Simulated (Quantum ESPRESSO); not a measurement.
Set up this calculation in Quantum ESPRESSO 7.5, as the native input.

```yaml
Task: band structure
Functional: PBEsol
Potentials_or_basis: GBRV 1.5 PBEsol
Cutoff: 762 eV
Density_cutoff: 6095 eV
k_mesh: 9 × 9 × 9
Occupations: fermi-dirac, width 0.05 eV
Spin: no spin polarisation
Mixing_beta: 0.5
Most_SCF_iterations: 120
SCF_threshold: 4e-10 Ry
```

CuPd (Skaergaardite):

```xyz
2
Lattice="2.9880 0.0000 0.0000 0.0000 2.9880 0.0000 0.0000 0.0000 2.9880" Properties=species:S:1:pos:R:3 pbc="T T T"
Pd    1.4940    1.4940    1.4940
Cu    0.0000    0.0000    0.0000
```

These files were run (other wordings do the same):

pw.in

```
&CONTROL
  calculation = 'scf'
  prefix = 'pwscf'
  outdir = './tmp'
  pseudo_dir = './pseudo'
  tprnfor = .true.
  tstress = .true.
  disk_io = 'low'
/
&SYSTEM
  ibrav = 0
  nat = 2
  ntyp = 2
  ecutwfc = 56
  ecutrho = 448
  nbnd = 25
  occupations = 'smearing'
  smearing = 'fd'
  degauss = 0.00367493
/
&ELECTRONS
  conv_thr = 4d-10
  electron_maxstep = 120
  mixing_beta = 0.5
/
ATOMIC_SPECIES
Pd   106.4200 pd_pbesol_v1.4.uspp.F.UPF
Cu    63.5460 cu_pbesol_v1.2.uspp.F.UPF
CELL_PARAMETERS angstrom
   2.9880000000    0.0000000000    0.0000000000
   0.0000000000    2.9880000000    0.0000000000
   0.0000000000    0.0000000000    2.9880000000
ATOMIC_POSITIONS crystal
Pd     0.5000000000    0.5000000000    0.5000000000
Cu     0.0000000000    0.0000000000    0.0000000000
K_POINTS automatic
9 9 9 0 0 0
```

bands.in

```
&CONTROL
  calculation = 'bands'
  prefix = 'pwscf'
  outdir = './tmp'
  pseudo_dir = './pseudo'
  disk_io = 'low'
  verbosity = 'high'
/
&SYSTEM
  ibrav = 0
  nat = 2
  ntyp = 2
  ecutwfc = 56
  ecutrho = 448
  nbnd = 25
  occupations = 'smearing'
  smearing = 'fd'
  degauss = 0.00367493
/
&ELECTRONS
  conv_thr = 1d-08
  electron_maxstep = 120
  mixing_beta = 0.5
  diago_full_acc = .true.
  startingwfc = 'random'
/
ATOMIC_SPECIES
Pd   106.4200 pd_pbesol_v1.4.uspp.F.UPF
Cu    63.5460 cu_pbesol_v1.2.uspp.F.UPF
CELL_PARAMETERS angstrom
   2.9880000000    0.0000000000    0.0000000000
   0.0000000000    2.9880000000    0.0000000000
   0.0000000000    0.0000000000    2.9880000000
ATOMIC_POSITIONS crystal
Pd     0.5000000000    0.5000000000    0.5000000000
Cu     0.0000000000    0.0000000000    0.0000000000
K_POINTS crystal
60
 0.0000000000  0.0000000000  0.0000000000 1
 0.0000000000  0.0714285714  0.0000000000 1
 0.0000000000  0.1428571429  0.0000000000 1
 0.0000000000  0.2142857143  0.0000000000 1
 0.0000000000  0.2857142857  0.0000000000 1
 0.0000000000  0.3571428571  0.0000000000 1
 0.0000000000  0.4285714286  0.0000000000 1
 0.0000000000  0.5000000000  0.0000000000 1
 0.0714285714  0.5000000000  0.0000000000 1
 0.1428571429  0.5000000000  0.0000000000 1
 0.2142857143  0.5000000000  0.0000000000 1
 0.2857142857  0.5000000000  0.0000000000 1
 0.3571428571  0.5000000000  0.0000000000 1
 0.4285714286  0.5000000000  0.0000000000 1
 0.5000000000  0.5000000000  0.0000000000 1
 0.4545454545  0.4545454545  0.0000000000 1
 0.4090909091  0.4090909091  0.0000000000 1
 0.3636363636  0.3636363636  0.0000000000 1
 0.3181818182  0.3181818182  0.0000000000 1
 0.2727272727  0.2727272727  0.0000000000 1
 0.2272727273  0.2272727273  0.0000000000 1
 0.1818181818  0.1818181818  0.0000000000 1
 0.1363636364  0.1363636364  0.0000000000 1
 0.0909090909  0.0909090909  0.0000000000 1
 0.0454545455  0.0454545455  0.0000000000 1
 0.0000000000  0.0000000000  0.0000000000 1
 0.0357142857  0.0357142857  0.0357142857 1
 0.0714285714  0.0714285714  0.0714285714 1
 0.1071428571  0.1071428571  0.1071428571 1
 0.1428571429  0.1428571429  0.1428571429 1
 0.1785714286  0.1785714286  0.1785714286 1
 0.2142857143  0.2142857143  0.2142857143 1
 0.2500000000  0.2500000000  0.2500000000 1
 0.2857142857  0.2857142857  0.2857142857 1
 0.3214285714  0.3214285714  0.3214285714 1
 0.3571428571  0.3571428571  0.3571428571 1
 0.3928571429  0.3928571429  0.3928571429 1
 0.4285714286  0.4285714286  0.4285714286 1
 0.4642857143  0.4642857143  0.4642857143 1
 0.5000000000  0.5000000000  0.5000000000 1
 0.4545454545  0.5000000000  0.4545454545 1
 0.4090909091  0.5000000000  0.4090909091 1
 0.3636363636  0.5000000000  0.3636363636 1
 0.3181818182  0.5000000000  0.3181818182 1
 0.2727272727  0.5000000000  0.2727272727 1
 0.2272727273  0.5000000000  0.2272727273 1
 0.1818181818  0.5000000000  0.1818181818 1
 0.1363636364  0.5000000000  0.1363636364 1
 0.0909090909  0.5000000000  0.0909090909 1
 0.0454545455  0.5000000000  0.0454545455 1
 0.0000000000  0.5000000000  0.0000000000 1
 0.5000000000  0.5000000000  0.0000000000 1
 0.5000000000  0.5000000000  0.0625000000 1
 0.5000000000  0.5000000000  0.1250000000 1
 0.5000000000  0.5000000000  0.1875000000 1
 0.5000000000  0.5000000000  0.2500000000 1
 0.5000000000  0.5000000000  0.3125000000 1
 0.5000000000  0.5000000000  0.3750000000 1
 0.5000000000  0.5000000000  0.4375000000 1
 0.5000000000  0.5000000000  0.5000000000 1
```

Potentials or basis: GBRV 1.5 PBEsol.

Run with:

```sh
$ OMP_NUM_THREADS=1 mpirun -n 2 pw.x -nk 2 -in pw.in > pw.out
$ OMP_NUM_THREADS=1 mpirun -n 2 pw.x -nk 2 -in bands.in > bands.out
```

Results of the run:

The pressure is -4.3 GPa and the band gap on the k mesh is none (metal or under the smearing width).

It took 24 s on 2 MPI ranks on Arm Neoverse V2, with other jobs on the host, peak memory 0.2 GiB a rank.
